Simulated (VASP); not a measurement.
# CuO (Tenorite): single point with PBEsol

The system is CuO (Tenorite).

```
Cu O
1.0
     2.34185   -1.71130    0.00000
     2.34185    1.71130    0.00000
    -0.85003    0.00000    5.05787
Cu O
2 2
Direct
  0.50000 0.00000 0.50000
  0.00000 0.50000 0.00000
  0.41840 0.58160 0.75000
  0.58160 0.41840 0.25000
```

```yaml
Program: VASP 6.6.1
Task: single point
Functional: PBEsol
Potentials_or_basis: VASP PAW PBE potentials, release 64 (Cu, O)
Cutoff: 520 eV
k_mesh: 10 × 10 × 5
Occupations: fermi-dirac, width 0.05 eV
Spin: no spin polarisation
Ladder: free
Further_INCAR_settings: ALGO = Normal; EDIFF = 1e-07; NBANDS = 25
```

| Item | Value |
| --- | --- |
| Pressure | -2.1 GPa |
| Largest force | 0.321 eV/Å |
| Band gap on the k mesh | none (metal or under the smearing width) |

Forces in eV/Å, atoms in the order of the input:
```
Cu   0.000  0.000  0.000
Cu   0.000  0.000  0.000
O    0.000 -0.321  0.000
O    0.000  0.321  0.000
```

Stress tensor (GPa, compression positive):
```
-2.49  0.00 -0.58
 0.00  0.09  0.00
-0.58  0.00 -3.78
```

Levels at points of the mesh, in eV from the Fermi level:
| k point | band 14 | band 15 | band 16 | band 17 | band 18 | band 19 | band 20 | band 21 |
| --- | --- | --- | --- | --- | --- | --- | --- | --- |
| (0.00, 0.00, 0.00) | -2.21 | -2.15 | -1.64 | 0.22 | 0.95 | 1.67 | 5.92 | 8.12 |
| (0.50, 0.00, 0.00) | -1.59 | -1.49 | -1.40 | 0.00 | 0.26 | 4.78 | 6.22 | 6.92 |
| (0.50, 0.50, 0.00) | -2.12 | -1.68 | -1.20 | -0.64 | 1.08 | 3.24 | 7.02 | 8.44 |

Wall time 88 s on 1 thread of AMD EPYC 9R45 (Zen 5) (shared host), peak memory 0.21 GiB.

Caveat: the PAW data sets were made with another functional, which shifts forces and pressure a little; the run has no spin polarisation; semilocal functionals often make such compounds metallic where correlation or magnetic order opens a gap, which also shifts bond lengths. With open d or f shells a metallic result of PBEsol can be an artefact of self-interaction; +U or a hybrid may open a gap.
